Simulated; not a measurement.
Wanted: the native input for a run.

| Item | Value |
| --- | --- |
| Task | single point |
| Functional | PBE |
| Potentials or basis | built-in PAW |
| Cutoff | 420 eV (not typed: the program's choice for these potentials) |
| k mesh | 7 × 7 × 6 |
| Occupations | gaussian, width 0.024 eV |
| Spin | no spin polarisation |

The system is PbO (Litharge).

```
Pb O
1.0
     3.99000    0.00000    0.00000
     0.00000    3.99000    0.00000
     0.00000    0.00000    5.01000
Pb O
2 2
Direct
  0.50000 0.00000 0.76000
  0.00000 0.50000 0.24000
  0.50000 0.50000 0.00000
  0.00000 0.00000 0.00000
```

These files were run (other wordings do the same):

input.yaml

```yaml
crystal:
  lattice:
    - [3.99, 0.0, 0.0]
    - [0.0, 3.99, 0.0]
    - [0.0, 0.0, 5.01]
  atoms:
    - { symbol: Pb, position: [0.5, 0.0, 0.76] }
    - { symbol: Pb, position: [0.0, 0.5, 0.24] }
    - { symbol: O, position: [0.5, 0.5, 0.0] }
    - { symbol: O, position: [0.0, 0.0, 0.0] }
hamiltonian:
  xc: pbe
  pseudopotentials: { kind: paw }
kpoints:
  mp_grid: { grid: [7, 7, 6] }
scf:
  occupations: { method: gaussian, width: 0.024 }
output:
  forces: true
  stress: true
  eigenvalues: true
```

Potentials or basis: built-in PAW.

Run with:

```bash
$ dft run input.yaml --threads 2 --pin off --max-ram 5632MiB --backend cpu --events-out ev --progress --plain --runs-dir out
```

Results of the run:

The pressure is 3.0 GPa, the largest force is 0.010 eV/Å and the band gap on the k mesh is 1.41 eV, indirect (least direct gap 2.39 eV).

Caveat: odd divisions of the mesh miss points on the zone boundary, where band edges often lie, so the gap on the mesh can be too wide; the pressure holds a Pulay correction of +0.3 GPa for the finite cutoff; spin-orbit coupling is left out, which as a rule narrows the gap of such compounds by several tenths of an eV.

It took 6.1 s on 2 threads of Intel(R) Xeon(R) Processor @ 2.50GHz (Skylake/Cascade Lake), with other jobs on the host, peak memory 0.39 GiB.
